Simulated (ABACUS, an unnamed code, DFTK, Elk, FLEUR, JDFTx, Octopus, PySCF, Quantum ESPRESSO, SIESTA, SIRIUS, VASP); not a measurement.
## InP: 12 runs at one level of theory

```
In P
1.0
     0.00000    2.93050    2.93050
     2.93050    0.00000    2.93050
     2.93050    2.93050    0.00000
In P
1 1
Direct
  0.00000 0.00000 0.00000
  0.75000 0.75000 0.75000
```

Alike in all runs: functional PBEsol; k mesh 8 × 8 × 8; occupations fermi-dirac, width 0.05 eV; no spin polarisation; no spin-orbit coupling. Pressure is positive in compression and, in plane waves, holds the error of the finite cutoff.

| program and potentials | plane-wave cutoff (eV) | notes | band gap (eV) | pressure (GPa) |
| --- | --- | --- | --- | --- |
| JDFTx, PseudoDojo-SR-PBEsol-0.4.1-standard with smoothed tails | 952 | - | 0.61 | 0.70 |
| ABACUS, PseudoDojo NC SR 0.4.1 PBEsol standard, plane waves | 966 | - | 0.61 | 0.70 |
| SIRIUS, all-electron FP-LAPW, apw+lo standard | - | - | 0.61 | - |
| SIESTA, files PseudoDojo sr-pbesol-0.4.1-standard, DZP (energy shift 0.003 Ry; two zetas on semicore shells) | - | atomic basis | 0.77 | 1.00 |
| PySCF, DZVP-MOLOPT-SR/GTH-PBE (potentials made for PBE) | - | atomic basis; potentials made for PBE | 0.58 | - |
| DFTK, PseudoDojo SR PBEsol 0.4.1 standard (PBEsol) | 952 | - | 0.61 | 0.70 |
| Elk, all-electron APW+lo, large basis | - | - | 0.61 | - |
| unnamed code, all-electron LAPW, scalar-relativistic | - | - | 0.61 | 0.60 |
| Octopus, pseudodojo_pbesol (PseudoDojo 0.4, PBEsol) | - | - | 0.61 | - |
| FLEUR, all-electron, FLAPW | - | - | 0.61 | - |
| VASP, PBE PAW files In_d, P, 520 eV | 520 | potentials made for PBE | 0.61 | 0.58 |
| Quantum ESPRESSO, GBRV 1.5 PBEsol | 762 | - | 0.59 | 0.41 |

The band gap spans 0.58 (PySCF, DZVP-MOLOPT-SR/GTH-PBE (potentials made for PBE)) to 0.77 eV (SIESTA, files PseudoDojo sr-pbesol-0.4.1-standard, DZP (energy shift 0.003 Ry; two zetas on semicore shells)), with all-electron results at 0.61. The pressure spans 0.41 (Quantum ESPRESSO, GBRV 1.5 PBEsol) to 1.00 GPa (SIESTA, files PseudoDojo sr-pbesol-0.4.1-standard, DZP (energy shift 0.003 Ry; two zetas on semicore shells)), with all-electron results at 0.60. Rows in atomic bases carry the error of their basis and grid, which can be large.

Differences between rows come from potentials, basis sets and numerical settings, since the functional is the same but for its coding. Runs on potential files found faulty are left out.

Cost of the runs:

|  | JDFTx | ABACUS | SIRIUS | SIESTA | PySCF | DFTK | Elk | unnamed code | Octopus | FLEUR | VASP | Quantum ESPRESSO |
| --- | --- | --- | --- | --- | --- | --- | --- | --- | --- | --- | --- | --- |
| wall time | - | - | - | - | - | - | - | 26 s | - | - | - | - |
| run on | 1 thread | 4 cores (one MPI rank each) | 1 thread | 1 thread | 4 threads | 1 thread | 4 threads | 1 thread | 1 thread | 1 thread | 1 core | 2 cores (one MPI rank each) |
| processor | Intel Xeon 6975P-C (Granite Rapids) | AMD EPYC 9R45 (Zen 5) | Arm Neoverse V2 | AMD EPYC 7R43 (Zen 3) | Intel Xeon at 2.5 GHz (Skylake/Cascade Lake) | Intel Xeon 6975P-C (Granite Rapids) | Intel Xeon 6975P-C (Granite Rapids) | Intel Xeon at 2.5 GHz (Skylake/Cascade Lake) | Intel Xeon 6975P-C (Granite Rapids) | AMD EPYC 7R43 (Zen 3) | AMD EPYC 7R43 (Zen 3) | Arm Neoverse V1 |
| launch command | `jdftx -c 1 -i InP.in -o InP.out` | `OMP_NUM_THREADS=1 mpirun -np 4 abacus > log` | `OMP_NUM_THREADS=1 sirius.scf --input=sirius_start.json --output=start.json; OMP_NUM_THREADS=1 sirius.scf --input=sirius.json --output=output.json --task=1` | `siesta < InP.fdf > InP.out 2>&1` | `OMP_NUM_THREADS=4 python -u run.py > log` | `julia --threads=1 run.jl` | `OMP_NUM_THREADS=4 elk` | `dft run input.yaml --threads 1 --pin off --max-ram 3072MiB --backend cpu --events-out ev --progress --plain --runs-dir out` | `OMP_NUM_THREADS=1 octopus > out.log` | `inpgen -f crystal.txt -profile fastHighL; fleur_MPI` | `mpirun -np 1 vasp_std > vasp.out` | several commands |

Each time is that of a single run on a shared host, so it is rough. A time includes anything else that the run computed. The unnamed code was a development build. The version of Quantum ESPRESSO was 7.5.
